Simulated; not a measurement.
## A series in volume scale on GaN

Free energy against uniform scaling of the volume at fixed shape and fractions; periodic cell, basis, potentials, k mesh and filling as listed. The results are calculated, by an electronic-structure code.

The cell before it is scaled or strained (space group Fm-3m, No. 225):
```
cell vectors (Å)
   0.0000     2.1352     2.1352
   2.1352     0.0000     2.1352
   2.1352     2.1352     0.0000
atoms (fractions of the cell vectors)
Ga  0.00000  0.00000  0.00000
N   0.50000  0.50000  0.50000
```

Settings of every row: functional LDA; dispersion none; potentials all-electron LAPW; k mesh 8x8x8; k shift 0x0x0; occupations fermi dirac; smearing width 0.01 eV; spin none.

Limits: coarse k mesh, up to 40 meV an atom off; minimum outside the range; the cell comes from a prototype or a list of computed structures and needn't be the stable phase.

```csv
row,volume scale,V (Å³/atom),energy above lowest point (meV/atom)
1,0.94,9.15,0
2,0.97,9.443,7.2
3,1,9.735,26.5
4,1.03,10.027,?
5,1.06,10.319,93
```

Question: what energy above lowest point should row 4 give?

Worked fit of energy above lowest point. Take u = (V_r/V)^(2/3) − 1 with V_r = 9.589 Å³ an atom, which is twice the finite (Eulerian) strain; such expansions in the strain, on which the Birch-Murnaghan equation of state is built, carry the rest volume and the bulk modulus. The shown rows have u = 0.03173, 0.01028, -0.01002, -0.04774. Least squares give energy above lowest point = 15.52 − 942.8 × u + 14256 × u² meV/atom; a straight line predicts inner rows, each left out in turn, worse (root mean square 14 against 0.27 meV/atom). The rows lie off it by 0.0, -0.1, 0.1, 0.0. The withheld row has u = -0.02934, so the fit gives 15.52 − 942.8 × (-0.02934) + 14256 × (-0.02934)² = 55.5 meV/atom.

The calculation gave 55.9 meV/atom. The fit lies 0.4 meV/atom (0.43 % of the column's range) below it; its largest miss of a shown row is 0.1 meV/atom.

Run times: 5 timed runs behind this (inputs of 2 atoms) took 5.6 to 6.1 s of wall time each (median 5.7 s), on one thread of Arm Neoverse V1. The hosts were shared, and the program was a development build.
